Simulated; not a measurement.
The cell is COD entry 2310897, as deposited and not checked against the literature; nothing was relaxed.

Input and log of a run on ThPb3: DFT, PBE, all-electron LAPW, scalar-relativistic.

```yaml
crystal:
  lattice:
    - [4.855, 0.0, 0.0]
    - [0.0, 4.855, 0.0]
    - [0.0, 0.0, 4.855]
  atoms:
    - { symbol: Th, position: [0.0, 0.0, 0.0] }
    - { symbol: Pb, position: [0.0, 0.5, 0.5] }
    - { symbol: Pb, position: [0.5, 0.0, 0.5] }
    - { symbol: Pb, position: [0.5, 0.5, 0.0] }
kpoints:
  mp_grid: { grid: [8, 8, 8] }
  band_path:
    path:
      - [0.0, 0.0, 0.0]
      - [0.0, 0.5, 0.0]
      - [0.5, 0.5, 0.0]
      - [0.0, 0.0, 0.0]
      - [0.5, 0.5, 0.5]
      - [0.0, 0.5, 0.0]
      - [0.5, 0.5, 0.5]
      - [0.5, 0.5, 0.0]
    npoints: 8
scf:
  occupations: { method: fermi_dirac, width: 0.08 }
hamiltonian:
  xc: pbe
  pseudopotentials: { kind: all_electron, lapw: { basis_error: 0.0005 } }
output:
  forces: true
  stress: true
  eigenvalues: true
  fatbands: true
  populations: true
  dos: { projected: true, de: 0.2, e_range: [-14, 8] }
```

What the program printed:

```
Th: projections on atomic orbitals take those of the free atom 1s2 2s2 2p6 3s2 3p6 3d10 4s2 4p6 4d10 4f14 5s2 5p6 5d10 5f0 6s2 6p6 6d2 7s2, of charge +0.00 (hamiltonian.pseudopotentials.projection_atoms)
Pb: projections on atomic orbitals take those of the free atom 1s2 2s2 2p6 3s2 3p6 3d10 4s2 4p6 4d10 4f14 5s2 5p6 5d10 6s2 6p2, of charge +0.00 (hamiltonian.pseudopotentials.projection_atoms)
LAPW: plane waves up to 6.784 Å⁻¹, error target 5.0e-4 eV per atom; small_component_spin mean_spin; Pb in spheres of 1.717 Å, 36 of its electrons in bands, Dirac shells []; Th in spheres of 1.717 Å, 30 of its electrons in bands, Dirac shells []
Engine: dft
Pseudopotentials: kind: all_electron
Pseudopotential: Th, LAPW, valence charge 30, Koelling and Harmon's equation, gaussian nucleus
Pseudopotential: Pb, LAPW, valence charge 36, Koelling and Harmon's equation, gaussian nucleus
Functional definition: PBE
  parameter kappa = 0.804
  parameter beta = 0.06672455060314922
  exchange = pbe_x(kappa = kappa, mu = beta*pi^2/3)
  correlation = pbe_c(beta = beta)
Crystal: 4 atoms, lattice volume = 114.437 Å³
Basis set: ecut = 175.3314699667028 eV, 619 PW (Γ), exchange–correlation at level 2
Bands: 83, of which v1, the nominal top of the filled ones, is band 69 counted from 1 (68 counted from 0)
Symmetry: 48 space group operations
Space group: Pm-3m (ITA 221), of the structure as read, at distance tolerance 4.9e-5 Å
k-points: 35 of 512
Non-local potential: Th, projectors of the file, none
Non-local potential: Pb, projectors of the file, none
Initial density: superposition of atomic densities (chi_scale 0.1, normalization cell, long waves kept (reshape's long-wave potential 0.00 eV rms))
Initial wavefunctions: plane waves of lowest kinetic energy (no species holds an atomic orbital)
Functional: x = pbe(κ = 0.804, μ = 0.2195149727645171), c = pbe(β = 0.06672455060314922)
iter 1 solved again at ethr=3.84e-4 eV; its pass at ethr=1.00e-1 eV (dr2=5.30e-1 eV) is discarded
SCF iter   1: F=—  HF=-2423503.764334 eV  |F-HF|=—  |Δ(HF+E_count)|=         —  Δρ=1.09e-2  dr2=5.30e-1  ethr=3.84e-4  ⟨swp⟩=2.2  Hψ=17686  notcnv=0
preconditioner: auto → Kerker (q_TF=auto, 2.815 Å⁻¹)  [metal: Δε(μ)=0.075 eV  Ē_g=14.884 eV  σ=0.080 eV  W_gap=0.22  n_scr=32 (ndim 8)  ℏωp=25.0 eV  f_vac=0.002  D(μ)=4.17/eV (n_scr^D=26)]
SCF iter   2: F=—  HF=-2423503.604104 eV  |F-HF|=—  |Δ(HF+E_count)|=   1.60e-1  Δρ=9.16e-3  dr2=2.03e-1  ethr=3.84e-4  ⟨swp⟩=2.0  Hψ=9378  notcnv=0
SCF iter   3: F=—  HF=-2423503.512844 eV  |F-HF|=—  |Δ(HF+E_count)|=   9.13e-2  Δρ=6.31e-3  dr2=9.37e-2  ethr=1.47e-4  ⟨swp⟩=2.0  Hψ=8479  notcnv=0
SCF iter   4: F=—  HF=-2423503.492817 eV  |F-HF|=—  |Δ(HF+E_count)|=         —  Δρ=2.51e-3  dr2=1.92e-2  ethr=6.79e-5  ⟨swp⟩=2.0  Hψ=8712  notcnv=0
the basis was enlarged: its passes take 508.1 KiB over the memory plan, 1 of 1 planned eigensolver slots
SCF iter   5: F=—  HF=-2423503.491802 eV  |F-HF|=—  |Δ(HF+E_count)|=   1.02e-3  Δρ=1.06e-3  dr2=3.42e-3  ethr=1.39e-5  ⟨swp⟩=2.0  Hψ=8838  notcnv=0
SCF iter   6: F=—  HF=-2423503.490766 eV  |F-HF|=—  |Δ(HF+E_count)|=   1.04e-3  Δρ=4.83e-4  dr2=6.74e-4  ethr=2.48e-6  ⟨swp⟩=2.0  Hψ=8922  notcnv=0
SCF iter   7: F=—  HF=-2423503.490588 eV  |F-HF|=—  |Δ(HF+E_count)|=   1.78e-4  Δρ=1.95e-4  dr2=7.12e-5  ethr=4.88e-7  ⟨swp⟩=2.0  Hψ=8922  notcnv=0
SCF iter   8: F=—  HF=-2423503.490607 eV  |F-HF|=—  |Δ(HF+E_count)|=   1.92e-5  Δρ=9.80e-5  dr2=3.48e-5  ethr=5.16e-8  ⟨swp⟩=2.7  Hψ=8949  notcnv=0
SCF iter   9: F=—  HF=-2423503.490598 eV  |F-HF|=—  |Δ(HF+E_count)|=   9.69e-6  Δρ=5.17e-5  dr2=1.27e-5  ethr=2.52e-8  ⟨swp⟩=2.3  Hψ=8933  notcnv=0
SCF iter  10: F=—  HF=-2423503.490595 eV  |F-HF|=—  |Δ(HF+E_count)|=   2.15e-6  Δρ=3.03e-5  dr2=4.23e-6  ethr=9.22e-9  ⟨swp⟩=2.0  Hψ=8922  notcnv=0
iter 11 solved again at ethr=9.28e-11 eV; its pass at ethr=3.07e-9 eV (dr2=1.28e-7 eV) is discarded
SCF iter  11: F=—  HF=-2423503.490595 eV  |F-HF|=—  |Δ(HF+E_count)|=   6.39e-7  Δρ=9.42e-6  dr2=1.28e-7  ethr=9.28e-11  ⟨swp⟩=2.0  Hψ=14869  notcnv=0
SCF iter  12: F=-2423503.490595 eV  HF=-2423503.490595 eV  |F-HF|=6.57e-8  |Δ(HF+E_count)|=   6.85e-8  Δρ=3.53e-6  dr2=3.20e-8  ethr=9.28e-11  ⟨swp⟩=3.0  Hψ=9129  notcnv=0
SCF 1 converged in 12 iterations: F = -2423503.490595 eV  dr2 = 3.20e-8
NSCF: frozen V_eff on 57 k-points
SCF converged after 12 iterations
Free energy (F): -2423503.490595 eV
Harris-Foulkes:  -2423503.490595 eV  (|F-HF|=6.57e-8)
Internal energy: -2423503.420569 eV  (E = F + TS)
E sigma→0 (E₀):  -2423503.455582 eV
Entropy (-TS):   -0.070026 eV (-17.506 meV/atom)
Fermi energy:    18.759365 eV
--- Per-component energies (eV) ---
  E_band       = -8376.724848
  E_kinetic    = 2823800.042701
  E_xc         = -44183.199448
  E_electrostatic = -5203120.263822  (all electrons and nuclei)
  E_smearing   = -0.070026  (= −TS)
  E_closure    = 0.000000  (closes the sum)
  E_atoms      = -2423484.712698  (free atoms, spherical and without spin; not in F)
  Σ components = -2423503.490595   (vs F -2423503.490595, Δ=0.00e0)
  Basis errors (estimates in eV, not in F): energy 1.0e-4 per atom: plane waves 7.7e-5 (5.5e-5 summed), levels above the bands 5.5e-26, relativity 1.3e-8, radial functions 2.6e-5, core shells 1.3e-8; eigenvalues (radial functions only) 7.6e-7; not estimated: angular momenta, meshes, grids; target (lapw.basis_error) 5.0e-4; muffin-tin radii Pb 1.717 Å, Th 1.717 Å
--- Forces (eV/Å), atoms counted from 1 ---
  atom   1  Th    -0.00000000     0.00000000     0.00000000
  atom   2  Pb     0.00000000     0.00000000     0.00000000
  atom   3  Pb     0.00000000    -0.00000000    -0.00000000
  atom   4  Pb     0.00000000    -0.00000000     0.00000000
  max |Σ_I F_I| component: 1.56e-30 eV/Å
--- Stress (GPa, compression-positive) ---
        2.710412      -0.000000       0.000000
       -0.000000       2.710412       0.000000
        0.000000       0.000000       2.710412
  P = ⅓ Tr σ = 2.7104 GPa (27.104 kbar)
--- Band table (eV; the first three rows and the last of 35) ---
  k-point 0: bands = ["-257.4249", "-165.2189", "-165.2189", "-165.2189", "-120.7253", "-120.7252", "-120.7252", "-109.7655", "-109.7655", "-109.7655", "-109.7603", "-109.7603", "-109.7603", "-109.7603", "-109.7603", "-109.7603", "-109.7477", "-109.7477", "-109.7477", "-109.7442", "-109.7442", "-109.7442", "-109.7270", "-109.7270", "-109.7270", "-109.7270", "-109.7270", "-109.7270", "-65.8336", "-65.8336", "-65.8248", "-65.8248", "-65.8248", "-62.5958", "-62.5958", "-62.5958", "-62.5415", "-62.5415", "-62.5415", "-62.5412", "-62.5412", "-62.5412", "-21.3555", "0.6790", "0.6790", "0.6790", "1.6621", "1.6621", "1.6621", "1.6708", "1.8436", "1.8436", "1.9345", "1.9345", "1.9345", "1.9963", "1.9963", "2.1584", "2.1630", "2.1630", "2.1630", "7.2762", "11.8405", "11.8405", "16.1941", "16.1941", "16.1941", "18.9815", "18.9815", "18.9815", "20.0427", "20.0427", "20.1351", "20.1351", "20.1351", "20.3538", "20.6924", "20.8059", "20.8059", "20.8059", "22.6144", "22.6144", "22.6144"]
  k-point 1: bands = ["-257.4249", "-165.2189", "-165.2189", "-165.2189", "-120.7253", "-120.7252", "-120.7252", "-109.7655", "-109.7655", "-109.7655", "-109.7603", "-109.7603", "-109.7603", "-109.7603", "-109.7603", "-109.7603", "-109.7477", "-109.7477", "-109.7477", "-109.7442", "-109.7442", "-109.7442", "-109.7270", "-109.7270", "-109.7270", "-109.7270", "-109.7270", "-109.7270", "-65.8336", "-65.8336", "-65.8248", "-65.8248", "-65.8248", "-62.5958", "-62.5958", "-62.5958", "-62.5415", "-62.5415", "-62.5415", "-62.5412", "-62.5412", "-62.5412", "-21.3553", "0.6395", "0.6598", "0.6598", "1.6654", "1.6849", "1.6849", "1.6919", "1.8530", "1.8551", "1.9311", "1.9543", "1.9543", "1.9902", "1.9965", "2.1440", "2.1440", "2.1492", "2.1630", "7.4063", "11.5590", "11.8814", "16.1876", "16.1876", "16.3566", "18.3423", "18.7505", "18.7505", "20.1149", "20.1407", "20.3068", "20.3068", "20.3494", "20.3920", "20.7554", "20.8715", "20.8715", "21.1506", "22.8495", "22.8495", "23.0932"]
  k-point 2: bands = ["-257.4249", "-165.2189", "-165.2189", "-165.2189", "-120.7253", "-120.7252", "-120.7252", "-109.7655", "-109.7655", "-109.7655", "-109.7603", "-109.7603", "-109.7603", "-109.7603", "-109.7603", "-109.7603", "-109.7477", "-109.7477", "-109.7477", "-109.7442", "-109.7442", "-109.7442", "-109.7270", "-109.7270", "-109.7270", "-109.7270", "-109.7270", "-109.7270", "-65.8336", "-65.8335", "-65.8248", "-65.8248", "-65.8248", "-62.5958", "-62.5958", "-62.5958", "-62.5415", "-62.5414", "-62.5414", "-62.5413", "-62.5413", "-62.5412", "-21.3547", "0.5509", "0.6166", "0.6166", "1.6740", "1.7431", "1.7447", "1.7447", "1.8750", "1.8866", "1.9224", "1.9702", "1.9968", "2.0023", "2.0023", "2.0903", "2.0903", "2.1234", "2.1630", "7.7799", "10.8677", "11.9880", "16.1414", "16.1414", "16.8212", "17.4423", "18.4967", "18.4967", "20.1403", "20.1552", "20.3375", "20.4577", "20.4577", "20.6494", "20.8035", "21.0190", "21.0190", "21.8413", "22.4506", "22.6031", "22.6031"]
  k-point 34: bands = ["-257.4249", "-165.2189", "-165.2189", "-165.2189", "-120.7253", "-120.7253", "-120.7253", "-109.7655", "-109.7655", "-109.7655", "-109.7603", "-109.7603", "-109.7603", "-109.7603", "-109.7603", "-109.7603", "-109.7477", "-109.7477", "-109.7477", "-109.7442", "-109.7442", "-109.7442", "-109.7270", "-109.7270", "-109.7270", "-109.7270", "-109.7270", "-109.7270", "-65.8335", "-65.8335", "-65.8248", "-65.8248", "-65.8248", "-62.5982", "-62.5945", "-62.5945", "-62.5426", "-62.5426", "-62.5426", "-62.5402", "-62.5402", "-62.5402", "-21.3517", "0.6021", "0.6021", "0.6021", "1.7659", "1.7659", "1.7659", "1.7802", "1.8256", "1.8256", "1.8256", "1.9518", "1.9518", "1.9518", "1.9797", "1.9797", "2.1446", "2.1446", "2.1446", "10.2489", "10.2489", "10.2489", "14.1548", "16.0618", "16.0618", "16.0618", "20.0994", "20.0994", "20.0994", "20.2298", "20.3303", "20.3303", "20.3303", "20.6107", "21.3098", "21.3098", "21.9686", "21.9686", "21.9686", "24.6829", "24.6829"]
--- Löwdin populations: 4 sites ---
  site symbol       q [e]
     0     Th     89.7858
     1     Pb     82.0474
     2     Pb     82.0474
     3     Pb     82.0474
  spilling = 0.000214 (of n_electrons = 336.000000)
```

The run behind this (4 atoms in its input) took 2.4 min of wall time on one thread (processor not recorded). The program was a development build.
